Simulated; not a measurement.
The system is SnAu (Yuanjiangite).

```
Au Sn
1.0
     4.31400    0.00000    0.00000
    -2.15700    3.73603    0.00000
     0.00000    0.00000    5.51200
Au Sn
2 2
Direct
  0.00000 0.00000 0.50000
  0.00000 0.00000 0.00000
  0.66667 0.33333 0.75000
  0.33333 0.66667 0.25000
```

| Quantity | Value |
| --- | --- |
| Program | unnamed code |
| Task | relaxation of cell and atoms |
| Functional | revPBE |
| Dispersion | D4 |
| Potentials or basis | built-in PAW |
| Cutoff | 420 eV (not typed: the program's choice for these potentials) |
| k mesh | 7 × 7 × 5 |
| Occupations | fermi-dirac, width 0.05 eV |
| Spin | no spin polarisation |

At the start: volume 22.21 Å³/atom.

Task: Where does the relaxation end?

Result: It ends after 5 steps and the volume is 22.81 Å³/atom (+2.7 %); space group P6_3/mmc (No. 194, to 0.05 Å).

The path:
```csv
step,energy change (eV),largest force (eV/Å),volume (Å³)
1,0.0000,0.0000,88.84
2,0.0020,0.0000,94.22
3,-0.0231,0.0000,91.49
4,-0.0233,0.0000,91.24
5,-0.0243,0.0000,91.24
```

Final structure:
```yaml
crystal:
  lattice:
    - [4.32841, 0.00000, 0.00000]
    - [-2.16420, 3.74851, 0.00000]
    - [0.00000, 0.00000, 5.62355]
  atoms:
    - { symbol: Au, position: [0.00000, 0.00000, 0.50000] }
    - { symbol: Au, position: [0.00000, 0.00000, 0.00000] }
    - { symbol: Sn, position: [0.66667, 0.33333, 0.75000] }
    - { symbol: Sn, position: [0.33333, 0.66667, 0.25000] }
```

Caveat: the plane-wave basis is chosen anew once the cell has moved, so the energies of steps on either side of that aren't comparable; the PAW data sets come from PBE, with cores solved anew for the run's functional, which leaves a small shift of forces and pressure.

Timing: the revPBE+D4 cell relaxation behind this (4 atoms in its input) needed 9.8 s (wall time) on 2 threads of AMD EPYC 7R43 (Zen 3), with a peak memory of 0.45 GiB. The command was `dft run input.yaml --threads 2 --pin off --max-ram 5632MiB --backend cpu --events-out ev --progress --plain --runs-dir out`. The host was shared, and the program was a development build.
